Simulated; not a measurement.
**W: the effect of functional**

Crystal: W.

```
CELL_PARAMETERS angstrom
2.80966 0.00000 0.00000
0.00000 4.86387 0.00000
0.00000 0.00000 4.92370
ATOMIC_POSITIONS crystal
W 0.79317 0.93684 0.75000
W 0.20683 0.43684 0.75000
W 0.20683 0.06316 0.25000
W 0.79317 0.56316 0.25000
```

This isn't the form of W at room conditions, which is bcc.

Alike in all runs:

| Quantity | Value |
| --- | --- |
| Program | unnamed code |
| Task | band structure |
| Potentials or basis | all-electron LAPW, scalar-relativistic |
| Cutoff | 276 eV (chosen from the basis error) |
| Basis error allowed | 0.002 eV/atom |
| k mesh | 9 × 6 × 6 |
| Occupations | fermi-dirac, width 0.05 eV |
| Spin | no spin polarisation |

Q: One run gave: pressure -6.9 GPa; largest force 0.15 eV/Å. Which functional did it use?
A. r2SCAN
B. PBEsol
C. LDA

A: A.

| functional | pressure (GPa) | largest force (eV/Å) |
| --- | --- | --- |
| PBEsol | -10.6 | 0.07 |
| LDA | -15.7 | 0.12 |
| r2SCAN | -6.9 | 0.15 |

Wall times with 4 atoms in the input: PBEsol band structure, 1.7 min; LDA band structure, 1.7 min; r2SCAN band structure, 1.8 min. They ran on 2 threads of Arm Neoverse V2. Each time covers all that its run computed. The hosts were shared, so the times are rough. The program was a development build.
